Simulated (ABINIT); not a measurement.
Runs of ABINIT 10.8.3 (patched build) on CdCl2. The structure is trigonal, space group R-3m (No. 166). The conventional cell has a = 3.850 Å, b = 3.850 Å, c = 17.460 Å, α = 90.00°, β = 90.00°, γ = 120.00°. Around Cd (site symmetry -3m) lie 6 Cl at 2.66 Å. Around Cl (site symmetry 3m) lie 3 Cd at 2.66 Å. 

```csv
task,level,potentials or basis,cutoff (eV),fine-grid cutoff,gap on the mesh (eV),pressure (GPa),largest force (eV/Å)
band structure,r2SCAN,JTH PAW PBE v2.0,816,1414.99 eV,4.03,-0.2,0.20
band structure,LDA,JTH PAW LDA v2.0,680,1278.94 eV,(a),(b),0.44
band structure,PBEsol,PseudoDojo NC SR PBEsol v0.4.1 standard,1388,-,3.27,-1.4,0.31
single point,PBEsol,PseudoDojo NC SR PBEsol v0.4.1 standard,1388,-,3.27,-1.4,0.31
```

Alike in all rows: no spin polarisation; cell as given; k mesh 8 × 8 × 8; smearing fermi-dirac 0.05 eV.

**Question.** Estimate the missing entries.

**Answer.** (a) 3.06; (b) -3.7.

Caveats: the cell's inner coordinates are idealised or old, which leaves forces on the atoms; the PAW data sets were made with another functional, which shifts forces and pressure a little (some runs).

A k mesh can miss the band edges, and the runs leave out spin-orbit coupling on Cd.

The runs don't all hold the same shells in valence.

Wall-clock times with 3 atoms in the input: LDA band structure, 47 s; PBEsol band structure, 3.4 min; r2SCAN band structure, 7.3 min; PBEsol single point, 8.6 min. They ran on 4 MPI ranks of AMD EPYC 9R45 (Zen 5) or Intel Xeon Platinum 8375C (Ice Lake). Launch command: `mpirun --bind-to none -np 4 abinit run.abi > log 2>&1`. Each time covers all that its run computed. The hosts were shared, so the times are rough.
